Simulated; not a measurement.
## How the vibrations of HfO2 change with volume

Computed with DFT PBEsol, scalar-relativistic, plane waves, PAW. Plane waves to 420 eV; Γ-centred k mesh 8×8×8; fixed occupations. No spin polarisation. Phonons by linear response, acoustic sum rule imposed.

Equilibrium structure at this level:
```
CELL_PARAMETERS angstrom
0.00000 2.52188 2.52188
2.52188 0.00000 2.52188
2.52188 2.52188 0.00000
ATOMIC_POSITIONS crystal
Hf 0.00000 0.00000 0.00000
O 0.25000 0.25000 0.25000
O 0.75000 0.75000 0.75000
```

Spin–orbit coupling is left out, which matters for heavy elements.

Cells at 0.98 and 1.02 times the equilibrium volume were relaxed in shape and atoms as far as symmetry leaves them free; γ = −d ln ν / d ln V, modes matched by rank.

Task: Give the optical frequencies at Γ without the LO field (cm⁻¹) at the three volumes and the mode Grüneisen parameters.

Result:
```
0.98 V    V  1.02 V     γ  degeneracy
   257  236     215  4.38           3
   598  580     563  1.51           3
```

Task: What pressures hold the two strained cells, and what bulk modulus follows?

Result: 5.57 GPa at 0.98 V and -5.02 GPa at 1.02 V, so B = −dP/d ln V ≈ 265 GPa.

Task: How does the gap respond?

Result: It is 3.73, 3.69 and 3.64 eV at 0.98, 1 and 1.02 V: dE_g/d ln V = -2.3 eV.

Task: And the dielectric constants (a third of the trace)?

Result: ε∞: 5.37, 5.38, 5.39; ε0: 32.6, 36.8, 42.3, in order of rising volume.

This fluorite-type form isn't the usual stable structure of the compound.

Wall times, where recorded: PBEsol cell relaxation (3 atoms), 1.5 s on one thread of AMD EPYC 9R45 (Zen 5); PBEsol single point (2 runs, 3 atoms), 1.4 to 1.8 s each on one thread of Arm Neoverse V1; PBEsol phonon run (3 runs), 38 to 40 s each on one thread of Arm Neoverse V1. The times give a sense of scale, and aren't a controlled comparison. The hosts were shared, so the times are rough. The program was a development build.
